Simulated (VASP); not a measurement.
# Al2O3 (Corundum) (R-3c) in VASP: further runs

Aim: see how the results for Al2O3 (Corundum) move with the level of theory and the settings. Levels: AM05, LDA. Tasks: relaxation of cell and atoms, single point.

All numbers are computed with VASP 6.6.1; they aren't measurements. Logs are shortened: lines on timing, memory, paths and dates and some standing lists are left out, and cuts for length are marked.

### 1 The structure

Symmetry: R-3c, No. 167, trigonal system. Conventional cell: a = 4.760 Å, b = 4.760 Å, c = 12.996 Å, α = 90.00°, β = 90.00°, γ = 120.00°. Al (site symmetry 3) has 6 O at 1.85 to 1.97 Å as nearest neighbours. Around O (site symmetry 2) lie 4 Al at 1.85 to 1.97 Å.

### 2 Relaxation of cell and atoms, AM05

Contents of INCAR:

```
PREC = Accurate ; ENCUT = 600
EDIFF = 1E-6 ; ISMEAR = -1
SIGMA = 0.05 ; LREAL = False
LASPH = True ; NELM = 60
ALGO = Fast ; ISIF = 3
LWAVE = False ; LCHARG = False
GGA = AM ; IBRION = 2
NSW = 40 ; EDIFFG = -0.005
```

Contents of KPOINTS:

```
Automatic mesh
0
Gamma
  7 7 7
```

Contents of POSCAR:

```
Al2O3
1.0
    2.3802500000      1.3742379782      4.3318666667
   -2.3802500000      1.3742379782      4.3318666667
    0.0000000000     -2.7484759565      4.3318666667
Al O
4 6
Direct
    0.8521600000      0.8521600000      0.8521600000
    0.6478400000      0.6478400000      0.6478400000
    0.1478400000      0.1478400000      0.1478400000
    0.3521600000      0.3521600000      0.3521600000
    0.0566800000      0.7500000000      0.4433200000
    0.7500000000      0.4433200000      0.0566800000
    0.4433200000      0.0566800000      0.7500000000
    0.9433200000      0.2500000000      0.5566800000
    0.2500000000      0.5566800000      0.9433200000
    0.5566800000      0.9433200000      0.2500000000
```

Potentials or basis: VASP PAW PBE potentials, release 64 (Al, O).

Run with:

```bash
cat potpaw_PBE.64/Al/POTCAR potpaw_PBE.64/O/POTCAR > POTCAR
mpirun -np 1 vasp_std > vasp.out
```

OUTCAR:

```text
PREC = Accurate
   ENCUT = 600
   EDIFF = 1E-6
   ISMEAR = -1
   LREAL = False
   LASPH = True
   NELM = 60
   ISIF = 3
   GGA = AM
   IBRION = 2
   NSW = 40
   EDIFFG = -0.005

 ion  position               nearest neighbor table
   1  0.852  0.852  0.852-   8 1.85   9 1.85  10 1.85   6 1.97   7 1.97   5 1.97   2 2.66   3 2.79
                             3 2.79   3 2.79   2 3.22   2 3.22   2 3.22
   2  0.648  0.648  0.648-   9 1.85   8 1.85  10 1.85   5 1.97   7 1.97   6 1.97   1 2.66   4 2.79
                             4 2.79   4 2.79   1 3.22   1 3.22   1 3.22
   3  0.148  0.148  0.148-   5 1.85   6 1.85   7 1.85   9 1.97  10 1.97   8 1.97   4 2.66   1 2.79
                             1 2.79   1 2.79   4 3.22   4 3.22   4 3.22
   4  0.352  0.352  0.352-   6 1.85   5 1.85   7 1.85   8 1.97  10 1.97   9 1.97   3 2.66   2 2.79
                             2 2.79   2 2.79   3 3.22   3 3.22   3 3.22
   5  0.057  0.750  0.443-   3 1.85   4 1.85   2 1.97   1 1.97
   6  0.750  0.443  0.057-   4 1.85   3 1.85   1 1.97   2 1.97
   7  0.443  0.057  0.750-   3 1.85   4 1.85   1 1.97   2 1.97
   8  0.943  0.250  0.557-   1 1.85   2 1.85   4 1.97   3 1.97
   9  0.250  0.557  0.943-   2 1.85   1 1.85   3 1.97   4 1.97
  10  0.557  0.943  0.250-   1 1.85   2 1.85   3 1.97   4 1.97

  LATTYP: Found a trigonal (rhomboedric) cell.
 ALAT       =     5.1302230849
 COS(alpha) =     0.5694707703

  Lattice vectors:

 A1 = (   2.3802500000,   1.3742379782,   4.3318666667)
 A2 = (  -2.3802500000,   1.3742379782,   4.3318666667)
 A3 = (   0.0000000000,  -2.7484759565,   4.3318666667)

Analysis of symmetry for initial positions (statically):
=====================================================================
 Subroutine PRICEL returns:
 Original cell was already a primitive cell.

 Routine SETGRP: Setting up the symmetry group for a
 trigonal (rhombohedral) supercell.

 Subroutine GETGRP returns: Found 12 space group operations
 (whereof  6 operations were pure point group operations)
 out of a pool of 12 trial point group operations.

The static configuration has the point symmetry S_6 .
 The point group associated with its full space group is D_3d.

Analysis of symmetry for dynamics (positions and initial velocities):
=====================================================================
 Subroutine PRICEL returns:
 Original cell was already a primitive cell.

 Routine SETGRP: Setting up the symmetry group for a
 trigonal (rhombohedral) supercell.

 Subroutine GETGRP returns: Found 12 space group operations
 (whereof  6 operations were pure point group operations)
 out of a pool of 12 trial point group operations.
[... 125 lines left out ...]
   ISYM   =      2    0-nonsym 1-usesym 2-fastsym
   POTIM  = 0.5000    time-step for ionic-motion
   TEBEG  =    0.0;   TEEND  =   0.0 temperature during run
   PSTRESS=    0.0 pullay stress
   NELECT =      48.0000    total number of electrons
   NUPDOWN=      -1.0000    fix difference up-down
   EMIN   =  10.00;   EMAX   =-10.00  energy-range for DOS
   EFERMI =   0.00;   METHOD = LEGACY
   ISMEAR =    -1;   SIGMA  =   0.05  broadening in eV -4-tet -1-fermi 0-gaus
   EFERMI_NEDOS =   21; number of points for ismear=-14 and -15
   IALGO  =     68    algorithm
   IMIX   =      4    mixing-type and parameters
     AMIX     =   0.40;   BMIX     =  1.00
     AMIX_MAG =   1.60;   BMIX_MAG =  1.00
  volume/ion in A,a.u.               =       8.50        57.37
  Fermi-wavevector in a.u.,A,eV,Ry     =   1.353064  2.556920 24.909299  1.830782
  Thomas-Fermi vector in A             =   2.480350
   LORBIT       =      0    0 simple, 1 ext, 2 COOP (PROOUT), +10 PAW based schemes
   GGA     = AM    functional components
   LHFCALC =     F    Hartree Fock is set to
   AEXX    =    0.0000 exact exchange contribution
   IVDW    =     0    specifies the selected vdW correction
   LEPSILON=     F    determine dielectric tensor
   LRPA    =     F    only Hartree local field effects (RPA)
 conjugate gradient relaxation of ions
 non-spin polarized calculation
 RMM-DIIS sequential band-by-band and
  energy-cutoff  :      600.00
  volume of cell :       85.02
 maximum number of plane-waves:      2867
 NGX is ok and might be reduce to    42
   NGX = 21   NGY = 21   NGZ = 21

--------------------------------------- Ionic step        1  -------------------------------------------

 number of electron      48.0000003 magnetization

 Free energy of the ion-electron system (eV)
  ---------------------------------------------------
  ext. energy  EPLUGINS =         0.00000000
  ---------------------------------------------------
  free energy    TOTEN  =       -76.82032747 eV

  energy without entropy =      -76.82032747  energy(sigma->0) =      -76.82032747

------------------------ aborting loop because EDIFF is reached ----------------------------------------

  FORCE on cell =-STRESS in cart. coord.  units (eV):
  Direction    XX          YY          ZZ          XY          YZ          ZX
  --------------------------------------------------------------------------------------
  -------------------------------------------------------------------------------------
  Total        1.0229206      1.0229206      0.6852096     -0.0000000     -0.0000000      0.0000000
  in kB       19.2770986     19.2770986     12.9128821     -0.0000000     -0.0000000      0.0000000
  external PRESSURE =      17.1556931 kB  Pullay stress =       0.0000000 kB
[... 163 lines left out ...]
--------------------------------------- Ionic step        5  -------------------------------------------

 number of electron      48.0000000 magnetization

 Free energy of the ion-electron system (eV)
  ---------------------------------------------------
  ext. energy  EPLUGINS =         0.00000000
  ---------------------------------------------------
  free energy    TOTEN  =       -76.82510250 eV

  energy without entropy =      -76.82510250  energy(sigma->0) =      -76.82510250

 E-fermi :   7.1322     XC(G=0): -11.8183

 val. band max:        5.9952793252   @ k =   0.0000   0.0000   0.0000
 cond. band min:      12.1354963421   @ k =   0.0000   0.0000   0.0000
 fundamental gap:      6.1402170169
 Fermi energy:         7.1322043726

 k-point     1 :       0.0000    0.0000    0.0000
  band No.  band energies     occupation
      1     -13.1027      2.00000
      2     -10.7441      2.00000
      3     -10.4604      2.00000
      4     -10.4604      2.00000
      5     -10.1336      2.00000
      6     -10.1336      2.00000
[... 781 lines left out ...]
     29      17.1594      0.00000
     30      17.2625      0.00000

 [... further k-points ...]
[... 5 lines left out ...]
  --------------------------------------------------------------------------------------
  -------------------------------------------------------------------------------------
  Total       -0.0047806     -0.0047806      0.0057685     -0.0000000     -0.0000000      0.0000000
  in kB       -0.0894513     -0.0894513      0.1079343     -0.0000000     -0.0000000      0.0000000
  external PRESSURE =      -0.0236561 kB  Pullay stress =       0.0000000 kB
[... 25 lines left out ...]
  FREE ENERGIE OF THE ION-ELECTRON SYSTEM (eV)
  ---------------------------------------------------
  free  energy   TOTEN  =       -76.8251024980 eV

  energy  without entropy=      -76.8251024980  energy(sigma->0) =      -76.82510250

 reached required accuracy - stopping structural energy minimisation
```

Run time: 5.7 min. Hardware: 1 thread of Intel Xeon 6975P-C (Granite Rapids), shared host; peak memory 0.32 GiB.

Results:

```yaml
Free_energy: -76.8251 eV
Relaxed_volume: 8.56 Å³/atom
Relaxed_cell: a = 5.140 Å, b = 5.140 Å, c = 5.140 Å, α = 55.33°, β = 55.33°, γ = 55.33°
Space_group_after_relaxing_to_0.05_Å: R-3c (No. 167)
Energy_gained_by_relaxing: 0.5 meV/atom
Ionic_steps: 5
Pressure_after_relaxing: 0.0 GPa
Band_gap_on_the_k_mesh: 6.14 eV, direct
```

Step by step:
```
step  energy change (eV)  largest force (eV/Å)  pressure (GPa)  volume (Å³)
   1              0.0000                0.0850            1.72        85.02
   2             -0.0024                0.0206           -1.42        86.14
   3             -0.0046                0.0332           -0.16        85.68
   4             -0.0048                0.0052            0.01        85.62
   5             -0.0048                0.0006            0.00        85.63
```

Final structure:
```
Al O
1.0
     2.38673    1.37798    4.33923
    -2.38673    1.37798    4.33923
     0.00000   -2.75596    4.33923
Al O
4 6
Direct
  0.85193 0.85193 0.85193
  0.64807 0.64807 0.64807
  0.14807 0.14807 0.14807
  0.35193 0.35193 0.35193
  0.05588 0.75000 0.44412
  0.75000 0.44412 0.05588
  0.44412 0.05588 0.75000
  0.94412 0.25000 0.55588
  0.25000 0.55588 0.94412
  0.55588 0.94412 0.25000
```

Levels at points of the mesh, in eV from the valence-band top:
| k point | band 22 | band 23 | band 24 | band 25 | band 26 | band 27 |
| --- | --- | --- | --- | --- | --- | --- |
| (0.00, 0.00, 0.00) | -0.04 | -0.04 | 0.00 | 6.14 | 8.97 | 10.64 |

Caveat: the PAW data sets were made with another functional, which shifts forces and pressure a little; an odd mesh through Γ misses points on the zone boundary, where band edges often lie.

### 3 Single point, LDA

Contents of INCAR:

```
SYSTEM = Al2O3
PREC = Accurate
ENCUT = 900
EDIFF = 1E-8
ISMEAR = 0
SIGMA = 0.05
LREAL = .FALSE.
LASPH = .TRUE.
NELM = 100
ALGO = Normal
ISIF = 2
LWAVE = .FALSE.
LCHARG = .FALSE.
GGA = CA
NBANDS = 35
ADDGRID = .FALSE.
```

Contents of KPOINTS:

```
regular mesh
0
G
  7 7 7
  0 0 0
```

Contents of POSCAR:

```
Al2O3
1.0
    2.3802500000      1.3742379782      4.3318666667
   -2.3802500000      1.3742379782      4.3318666667
    0.0000000000     -2.7484759565      4.3318666667
Al O
4 6
Direct
    0.8509570000      0.8228870000      0.8617310000
    0.6817220000      0.6319010000      0.6541060000
    0.1464030000      0.1326120000      0.1555620000
    0.3642150000      0.3677450000      0.3250590000
    0.0351870000      0.7505890000      0.4441950000
    0.7459800000      0.4555880000      0.0458930000
    0.4256180000      0.0697280000      0.7641460000
    0.9449050000      0.2597530000      0.5552120000
    0.2512150000      0.5423300000      0.9572070000
    0.5580380000      0.9244940000      0.2414880000
```

Potentials or basis: VASP PAW LDA potentials, release 64 (Al, O).

Run with:

```bash
cat potpaw_LDA.64/Al/POTCAR potpaw_LDA.64/O/POTCAR > POTCAR
mpirun -np 1 vasp_std > vasp.out
```

Wall time 21 min (1 thread of Intel Xeon Platinum 8488C (Sapphire Rapids), shared host); peak memory 0.84 GiB.

The run converged. Its results:

* Free energy: -81.9575 eV
* Pressure: 1.2 GPa
* Largest force: 4.735 eV/Å
* Band gap on the k mesh: 5.63 eV, direct

Forces on the atoms (eV/Å):
```
Al  -1.199  1.379  2.859
Al  -2.763 -0.099 -3.844
Al  -0.352  0.015  1.728
Al   0.359 -2.666 -1.250
O    0.374  1.092  1.835
O    1.385 -1.062  0.180
O    1.238  1.809 -1.468
O    1.738 -0.584 -1.572
O   -0.395  1.220 -0.081
O   -0.386 -1.106  1.613
```

Stress tensor (GPa, compression positive):
```
-2.36  2.32 -2.30
 2.32  3.02  1.27
-2.30  1.27  3.06
```

Levels at points of the mesh, in eV from the valence-band top:
```
           k point  band 20  band 21  band 22  band 23  band 24  band 25  band 26  band 27  band 28  band 29
(0.00, 0.00, 0.00)    -1.38    -0.89    -0.23    -0.18     0.00     5.63     8.36     9.83    10.18    10.76
```

Caveat: an odd mesh through Γ misses points on the zone boundary, where band edges often lie.
